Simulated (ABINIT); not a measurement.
SiC (Moissanite 3C): relaxation of cell and atoms with LDA

Crystal: SiC (Moissanite 3C).

```
Si C
1.0
     0.00000    2.17900    2.17900
     2.17900    0.00000    2.17900
     2.17900    2.17900    0.00000
Si C
1 1
Cartesian
  0.0000 0.0000 0.0000
  3.2685 3.2685 3.2685
```

| Quantity | Value |
| --- | --- |
| Program | ABINIT 10.8.3 (patched build) |
| Task | relaxation of cell and atoms |
| Functional | LDA |
| Potentials or basis | PseudoDojo NC SR LDA v0.4 stringent |
| Cutoff | 1116 eV |
| k mesh | 8 × 8 × 8 |
| Occupations | fermi-dirac, width 0.05 eV |
| Spin | no spin polarisation |
| Cell freedom (optcell) | 2 |
| Optimiser (ionmov) | 2 |
| Cutoff smearing ecutsm (Ha) | 0.5 |
| Force stop (Ha/bohr) | 2e-05 |

| Property | Result |
| --- | --- |
| Relaxed volume | 10.12 Å³/atom |
| Relaxed cell | a = 3.059 Å, b = 3.059 Å, c = 3.059 Å, α = 60.00°, β = 60.00°, γ = 60.00° |
| Space group after relaxing (to 0.05 Å) | F-43m (No. 216) |
| Energy gained by relaxing | 3.5 meV/atom |
| Ionic steps | 4 |
| Pressure after relaxing | 0.0 GPa |
| Band gap on the k mesh | 1.31 eV, indirect (least direct gap 4.55 eV) |

Step by step:
```tsv
step	energy change (eV)	largest force (eV/Å)	pressure (GPa)	volume (Å³)
1	0.0000	0.0000	-4.87	20.69
2	-0.0063	0.0000	-1.65	20.39
3	-0.0070	0.0000	0.04	20.23
4	-0.0070	0.0000	0.00	20.24
```

Final structure:
```xyz
2
Lattice="0.0000 2.1629 2.1629 2.1629 0.0000 2.1629 2.1629 2.1629 0.0000" Properties=species:S:1:pos:R:3 pbc="T T T"
Si    0.0000    0.0000    0.0000
C     3.2443    3.2443    3.2443
```

Run time: 44 s on 1 thread of Intel(R) Xeon(R) Platinum 8488C (Sapphire Rapids), with other jobs on the host, peak memory 0.08 GiB.

A k mesh can miss the band edges. A hybrid or GW would open this gap; LDA tends to underestimate it.
